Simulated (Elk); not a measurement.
# HfB (Fm-3m) in Elk: equation of state

How stiff is HfB in PBEsol, and what volume does it want? The cell is scaled to several volumes.

Everything below comes from runs of Elk 11.2.3 (patched build). Logs are shortened: lines on timing, memory, paths and dates and some standing lists are left out, and cuts for length are marked.

## Step 1: Starting point

Symmetry: Fm-3m, No. 225, cubic system. The conventional cell has a = 4.620 Å, b = 4.620 Å, c = 4.620 Å, α = 90.00°, β = 90.00°, γ = 90.00°. Hf (site symmetry m-3m) has 6 B at 2.31 Å as nearest neighbours. Around B (site symmetry m-3m) lie 6 Hf at 2.31 Å.

## Step 2: Equation of state, PBEsol, 11.59 Å³/atom (volume scaled by 0.94)

The input, elk.in:

```
tasks
  0

xctype
  22

rgkmax
  10.0

gmaxvr
  20.0

lmaxapw
  10

lmaxo
  8

nrmtscf
  1.5

nxlo
  2

lorbcnd
  .true.

nempty
  8

epspot
  1e-06

epsengy
  1e-05

maxscl
  120

stype
  3

swidth
  0.001837466

tforce
  .true.

sppath
  './'

avec
  0.00000000000 4.27615525476 4.27615525476
  4.27615525476 0.00000000000 4.27615525476
  4.27615525476 4.27615525476 0.00000000000

atoms
  2
  'Hf.in'
  1
  0.5000000000 0.5000000000 0.5000000000   0.000 0.000 0.000
  'B.in'
  1
  0.0000000000 0.0000000000 0.0000000000   0.000 0.000 0.000

ngridk
  10 10 10
```

The input, Hf.in:

```
 'Hf'                                       : spsymb
 'hafnium'                                  : spname
  -72.0000                                  : spzn
   325367.3659                              : spmass
  0.235702E-06    2.4800    52.7922    700    : rminsp, rmt, rmaxsp, nrmt
  21                                        : nstsp
   1   0   1   2.00000  T                   : nsp, lsp, ksp, occsp, spcore
   2   0   1   2.00000  T
   2   1   1   2.00000  T
   2   1   2   4.00000  T
   3   0   1   2.00000  T
   3   1   1   2.00000  T
   3   1   2   4.00000  T
   3   2   2   4.00000  T
   3   2   3   6.00000  T
   4   0   1   2.00000  T
   4   1   1   2.00000  T
   4   1   2   4.00000  T
   4   2   2   4.00000  T
   4   2   3   6.00000  T
   4   3   3   6.00000  F
   4   3   4   8.00000  F
   5   0   1   2.00000  F
   5   1   1   2.00000  F
   5   1   2   4.00000  F
   5   2   2   2.00000  F
   6   0   1   2.00000  F
   1                                        : apword
    0.1500   0  F                           : apwe0, apwdm, apwve
   0                                        : nlx
   7                                        : nlorb
   0   2                                    : lorbl, lorbord
    0.1500   0  F                           : lorbe0, lorbdm, lorbve
    0.1500   1  F
   1   2                                    : lorbl, lorbord
    0.1500   0  F                           : lorbe0, lorbdm, lorbve
    0.1500   1  F
   2   2                                    : lorbl, lorbord
    0.1500   0  F                           : lorbe0, lorbdm, lorbve
    0.1500   1  F
   3   2                                    : lorbl, lorbord
    0.1500   0  F                           : lorbe0, lorbdm, lorbve
    0.1500   1  F
   3   2                                    : lorbl, lorbord
    0.1500   0  F                           : lorbe0, lorbdm, lorbve
   -0.5852   0  T
   0   2                                    : lorbl, lorbord
    0.1500   0  F                           : lorbe0, lorbdm, lorbve
   -2.4529   0  T
   1   2                                    : lorbl, lorbord
    0.1500   0  F                           : lorbe0, lorbdm, lorbve
   -1.2221   0  T
```

The input, B.in:

```
 'B'                                        : spsymb
 'boron'                                    : spname
  -5.00000                                  : spzn
   19707.24742                              : spmass
  0.894427E-06    1.5900    45.4840    300    : rminsp, rmt, rmaxsp, nrmt
   3                                        : nstsp
   1   0   1   2.00000  T                   : nsp, lsp, ksp, occsp, spcore
   2   0   1   2.00000  F
   2   1   1   1.00000  F
   1                                        : apword
    0.1500   0  F                           : apwe0, apwdm, apwve
   0                                        : nlx
   2                                        : nlorb
   0   2                                    : lorbl, lorbord
    0.1500   0  F                           : lorbe0, lorbdm, lorbve
    0.1500   1  F
   1   2                                    : lorbl, lorbord
    0.1500   0  F                           : lorbe0, lorbdm, lorbve
    0.1500   1  F
```

Potentials or basis: APW+lo converged.

Launch:

```console
OMP_NUM_THREADS=2 elk
```

INFO.OUT:

```text
┌─────────────────────────┐
│ Elk code version 11.2.3 │
└─────────────────────────┘

All units are atomic (Hartree, Bohr, etc.)

┌─────────────────────────────────────────────────┐
│ Ground-state run starting from atomic densities │
└─────────────────────────────────────────────────┘

Lattice vectors :
   0.000000000       4.276155255       4.276155255
   4.276155255       0.000000000       4.276155255
   4.276155255       4.276155255       0.000000000

Reciprocal lattice vectors :
 -0.7346769391      0.7346769391      0.7346769391
  0.7346769391     -0.7346769391      0.7346769391
  0.7346769391      0.7346769391     -0.7346769391

Unit cell volume      :    156.3833060
Brillouin zone volume :    1.586168113

Muffin-tin inner radius fraction :   0.1000000000E-01

Nuclei treated as point charges

Species : 1 (Hf)
 parameters loaded from : Hf.in
 name : hafnium
 nuclear charge    :   -72.00000000
 electronic charge :    72.00000000
 atomic mass :    325367.3659
 muffin-tin radius :    2.480000000
 number of radial points in muffin-tin :   1049
 inner part over the whole radius :   0.9871890292E-02
 number on inner part of muffin-tin    :    757
 approximate nuclear radius :   0.1000320365E-03
 number of mesh points to nuclear radius :    409
 atomic positions (lattice), magnetic fields (Cartesian) :
  1 :   0.00000000  0.00000000  0.00000000    0.00000000  0.00000000  0.00000000

Species : 2 (B)
 parameters loaded from : B.in
 name : boron
 nuclear charge    :   -5.000000000
 electronic charge :    5.000000000
 atomic mass :    19707.24742
 muffin-tin radius :    1.590000000
 number of radial points in muffin-tin :    449
 inner part over the whole radius :   0.9815053285E-02
 number on inner part of muffin-tin    :    309
 approximate nuclear radius :   0.4534157419E-04
 number of mesh points to nuclear radius :    132
 atomic positions (lattice), magnetic fields (Cartesian) :
  1 :   0.50000000  0.50000000  0.50000000    0.00000000  0.00000000  0.00000000

Total number of atoms per unit cell :    2
Total muffin-tin volume :    80.72917550
 ratio of muffin-tin to unit cell volume :   0.5162263004

Spin treatment :
 spin-unpolarised

Number of Bravais lattice symmetries :   48
Number of crystal symmetries         :   48
Crystal has inversion symmetry
Real symmetric eigensolver will be used

k-point grid :     10    10    10
k-point offset :    0.000000000       0.000000000       0.000000000
k-point set is reduced with full crystal symmetry group
Total number of k-points :       47

Muffin-tin radius times maximum |G+k| :    10.00000000
 using average radius
Maximum |G+k| for APW functions       :    4.914004914
Maximum (1/2)|G+k|²                   :    12.07372215
Maximum |G| for potential and density :    20.00000000
Constant for pseudocharge density :   12
 order of it for each species :   19  19
 order of it for pair densities of each species (exact exchange by exxq0 0: 21) :   19  12
Radial integration step length :    1

G-vector grid sizes :     40    40    40
Number of G-vectors :    21187

Maximum angular momentum used for
 APW functions            :   10
 outer part of muffin-tin :    8
 inner part of muffin-tin :    2

Total nuclear charge    :   -77.00000000
Total core charge       :    48.00000000
Total valence charge    :    29.00000000
Total excess charge     :    0.000000000
Total electronic charge :    77.00000000

Effective Wigner radius, rₛ :   0.7856039984

Number of empty states         :     16
Total number of valence states :     31
Total number of core states    :     48

Conduction state local-orbitals added automatically
Third-order local-orbitals added for an l without core states : F
Total number of local-orbitals :    225

Exchange-correlation functional :     22     0     0
 PBEsol, Phys. Rev. Lett. 100, 136406 (2008)
 gradient requirement :    1
 generalised gradient approximation (GGA)

Smearing type :    3
[... 16 lines left out ...]

Energies :
 Fermi                       :     0.26053403071454
 sum of occupied eigenvalues :     -9233.3291204619
 electron kinetic            :      16899.287636419
 core electron kinetic       :      16363.698483169
 Coulomb                     :     -31708.801842227
 Coulomb potential           :     -25736.028873657
 nuclear-nuclear             :     -1442.1339235633
 electron-nuclear            :     -34822.383525755
 Madelung                    :     -18840.787405399
 xc potential                :     -396.58788322409
 exchange                    :     -304.00041244630
 correlation                 :     -5.0654279248660
 electron entropic           :    -0.24672921456538E-03
 total energy                :     -15118.580292908

Density of states at Fermi energy :    20.85284132
 (states/Hartree/unit cell)

Estimated indirect band gap :   0.5994638769E-02
 from k-point 42 to k-point 9
Estimated direct band gap   :   0.1533882519E-01
 at k-point 14

Charges :
 core                        :    48.00000000
 valence                     :    29.00000000
 interstitial                :    3.314407447
 muffin-tins (core leakage)
  species : 1 (Hf)
   atom 1                    :    69.74566884     (  0.3263896076E-05)
  species : 2 (B)
   atom 1                    :    3.939923710     (  0.3034696091E-03)
 total in muffin-tins        :    73.68559255
 total calculated charge     :    76.99964034
 total charge                :    77.00000000
 error                       :   0.3596571914E-03

┌─────────────────┐
│ Loop number : 2 │
└─────────────────┘

Energies :
 Fermi                       :     0.26253614710037
 sum of occupied eigenvalues :     -9233.4146752372
 electron kinetic            :      16898.973221188
 core electron kinetic       :      16363.268901568
 Coulomb                     :     -31709.109179981
 Coulomb potential           :     -25735.748505727
 nuclear-nuclear             :     -1442.1339235633
 electron-nuclear            :     -34823.276280239
 Madelung                    :     -18841.234927117
 xc potential                :     -396.63939069776
 exchange                    :     -304.01408031804
 correlation                 :     -5.0657481854928
 electron entropic           :    -0.25143171489442E-03
 total energy                :     -15119.216038728

Density of states at Fermi energy :    21.34096715
 (states/Hartree/unit cell)

Estimated indirect band gap :   0.5741578554E-02
 from k-point 42 to k-point 14
Estimated direct band gap   :   0.1509538165E-01
 at k-point 14

Charges :
 core                        :    48.00000000
 valence                     :    29.00000000
 interstitial                :    3.314180489
 muffin-tins (core leakage)
  species : 1 (Hf)
   atom 1                    :    69.75364368     (  0.3253639186E-05)
  species : 2 (B)
   atom 1                    :    3.932175834     (  0.3037616162E-03)
 total in muffin-tins        :    73.68581951
 total calculated charge     :    76.99964163
 total charge                :    77.00000000
 error                       :   0.3583658803E-03

RMS change in Kohn-Sham potential (target) :    2.333629972     (  0.1000000000E-05)
Absolute change in total energy (target)   :   0.6357458195     (  0.1000000000E-04)

[... 14 loops left out; their totals and residuals stand in TOTENERGY.OUT and RMSDVS.OUT ...]

┌──────────────────┐
│ Loop number : 17 │
└──────────────────┘

Energies :
 Fermi                       :     0.45660353275649
 sum of occupied eigenvalues :     -9225.7382702442
 electron kinetic            :      16907.680255256
 core electron kinetic       :      16364.462063988
 Coulomb                     :     -31716.278167885
 Coulomb potential           :     -25725.994495506
 nuclear-nuclear             :     -1442.1339235633
 electron-nuclear            :     -34847.296402212
 Madelung                    :     -18853.280920132
 xc potential                :     -407.42402999434
 exchange                    :     -304.35599745233
 correlation                 :     -5.0773426062270
 electron entropic           :    -0.27297442575113E-03
 total energy                :     -15118.031525662

Density of states at Fermi energy :    23.05280510
 (states/Hartree/unit cell)

Estimated indirect band gap :   0.4408497254E-02
 from k-point 14 to k-point 37
Estimated direct band gap   :   0.2473820761E-01
 at k-point 9

Charges :
 core                        :    48.00000000
 valence                     :    29.00000000
 interstitial                :    3.305335959
 muffin-tins (core leakage)
  species : 1 (Hf)
   atom 1                    :    70.10073122     (  0.2965499192E-05)
  species : 2 (B)
   atom 1                    :    3.593932822     (  0.3101620545E-03)
 total in muffin-tins        :    73.69466404
 total calculated charge     :    76.99967544
 total charge                :    77.00000000
 error                       :   0.3245607963E-03

RMS change in Kohn-Sham potential (target) :   0.4031673796E-07 (  0.1000000000E-05)
Absolute change in total energy (target)   :   0.5742002031E-05 (  0.1000000000E-04)

Convergence targets achieved

┌──────────────────┐
│ Loop number : 18 │
└──────────────────┘

Energies :
 Fermi                       :     0.45660353682853
 sum of occupied eigenvalues :     -9225.7382703322
 electron kinetic            :      16907.680255386
 core electron kinetic       :      16364.462064051
 Coulomb                     :     -31716.278167980
 Coulomb potential           :     -25725.994495365
 nuclear-nuclear             :     -1442.1339235633
 electron-nuclear            :     -34847.296402541
 Madelung                    :     -18853.280920297
 xc potential                :     -407.42403035320
 exchange                    :     -304.35599745956
 correlation                 :     -5.0773426060817
 electron entropic           :    -0.27297444238001E-03
 total energy                :     -15118.031525634

Density of states at Fermi energy :    23.05280707
 (states/Hartree/unit cell)

Estimated indirect band gap :   0.4408496589E-02
 from k-point 14 to k-point 37
Estimated direct band gap   :   0.2473820712E-01
 at k-point 9

Charges :
 core                        :    48.00000000
 valence                     :    29.00000000
 interstitial                :    3.305335947
 muffin-tins (core leakage)
  species : 1 (Hf)
   atom 1                    :    70.10073123     (  0.2965499505E-05)
  species : 2 (B)
   atom 1                    :    3.593932827     (  0.3101620525E-03)
 total in muffin-tins        :    73.69466405
 total calculated charge     :    76.99967544
 total charge                :    77.00000000
 error                       :   0.3245607946E-03

┌──────────────────────────────┐
│ Self-consistent loop stopped │
└──────────────────────────────┘

Warning : core states of species 2 leak from the muffin-tin :   0.3101620525E-03

Wrote STATE.OUT

Warning : forces can be off the total's slope at a low rgkmax or by a GGA

Forces :
 species :    1 (Hf)
  atom :    1
   Hellmann-Feynman          :     0.00000000    0.00000000    0.00000000
   IBS                       :    -0.00000000   -0.00000000   -0.00000000
   total force               :    -0.00000000    0.00000000   -0.00000000
   total magnitude           :     0.00000000
 species :    2 (B)
  atom :    1
   Hellmann-Feynman          :     0.00000000   -0.00000000   -0.00000000
   IBS                       :    -0.00000000    0.00000000    0.00000000
   total force               :     0.00000000   -0.00000000    0.00000000
   total magnitude           :     0.00000000
```

Wall time 44 s (2 threads of Arm Neoverse V2, shared host); peak memory 0.15 GiB.

Results:

```yaml
Free_energy: -411382.5951 eV
Band_gap_on_the_k_mesh: none (metal or under the smearing width)
Density_of_states_at_the_Fermi_level: 0.85 states/eV per cell
```

Caveat: some core charge leaks from the spheres.

## Step 3: Equation of state, PBEsol, 11.83 Å³/atom (volume scaled by 0.96)

Changes to elk.in since step 2:

```diff
@@ -52,5 +52,5 @@
 avec
-  0.00000000000 4.27615525476 4.27615525476
-  4.27615525476 0.00000000000 4.27615525476
-  4.27615525476 4.27615525476 0.00000000000
+  0.00000000000 4.30627001645 4.30627001645
+  4.30627001645 0.00000000000 4.30627001645
+  4.30627001645 4.30627001645 0.00000000000
```

Hf.in is that of step 2.

B.in is that of step 2.

Potentials or basis: APW+lo converged.

Launch:

```console
OMP_NUM_THREADS=2 elk
```

Wall time 44 s (2 threads of Arm Neoverse V2, shared host); peak memory 0.15 GiB.

The run converged. Its results:

- Free energy: -411382.7122 eV
- Band gap on the k mesh: none (metal or under the smearing width)
- Density of states at the Fermi level: 0.98 states/eV per cell

Caveat: some core charge leaks from the spheres.

## Step 4: Equation of state, PBEsol, 12.08 Å³/atom (volume scaled by 0.98)

Changes to elk.in since step 3:

```diff
@@ -52,5 +52,5 @@
 avec
-  0.00000000000 4.30627001645 4.30627001645
-  4.30627001645 0.00000000000 4.30627001645
-  4.30627001645 4.30627001645 0.00000000000
+  0.00000000000 4.33596936891 4.33596936891
+  4.33596936891 0.00000000000 4.33596936891
+  4.33596936891 4.33596936891 0.00000000000
```

Hf.in is that of step 3.

B.in is that of step 3.

Launch:

```console
OMP_NUM_THREADS=2 elk
```

It took 45 s on 2 threads of Arm Neoverse V2, shared host; peak memory 0.16 GiB.

It converged, with:

- Free energy: -411382.8100 eV
- Band gap on the k mesh: none (metal or under the smearing width)
- Density of states at the Fermi level: 1.12 states/eV per cell

Caveat: some core charge leaks from the spheres.

## Step 5: Equation of state, PBEsol, 12.57 Å³/atom (volume scaled by 1.02)

Changes to elk.in since step 4:

```diff
@@ -52,5 +52,5 @@
 avec
-  0.00000000000 4.33596936891 4.33596936891
-  4.33596936891 0.00000000000 4.33596936891
-  4.33596936891 4.33596936891 0.00000000000
+  0.00000000000 4.39417724571 4.39417724571
+  4.39417724571 0.00000000000 4.39417724571
+  4.39417724571 4.39417724571 0.00000000000
```

Hf.in is that of step 4.

B.in is that of step 4.

Launch:

```console
OMP_NUM_THREADS=2 elk
```

Run time: 47 s. Hardware: 2 threads of Arm Neoverse V2, shared host; peak memory 0.16 GiB.

Results (log left out):

```yaml
Free_energy: -411382.9540 eV
Band_gap_on_the_k_mesh: none (metal or under the smearing width)
Density_of_states_at_the_Fermi_level: 1.41 states/eV per cell
```

Caveat: some core charge leaks from the spheres.

## Step 6: Equation of state, PBEsol, 12.82 Å³/atom (volume scaled by 1.04)

Changes to elk.in since step 5:

```diff
@@ -52,5 +52,5 @@
 avec
-  0.00000000000 4.39417724571 4.39417724571
-  4.39417724571 0.00000000000 4.39417724571
-  4.39417724571 4.39417724571 0.00000000000
+  0.00000000000 4.42271166365 4.42271166365
+  4.42271166365 0.00000000000 4.42271166365
+  4.42271166365 4.42271166365 0.00000000000
```

Hf.in is that of step 5.

B.in is that of step 5.

Potentials or basis: APW+lo converged.

Launch:

```console
OMP_NUM_THREADS=2 elk
```

Run time: 49 s. Hardware: 2 threads of Arm Neoverse V2, shared host; peak memory 0.16 GiB.

It converged, with:

```yaml
Free_energy: -411383.0032 eV
Band_gap_on_the_k_mesh: none (metal or under the smearing width)
Density_of_states_at_the_Fermi_level: 1.54 states/eV per cell
```

Caveat: some core charge leaks from the spheres.

[end of part 1 of 2]
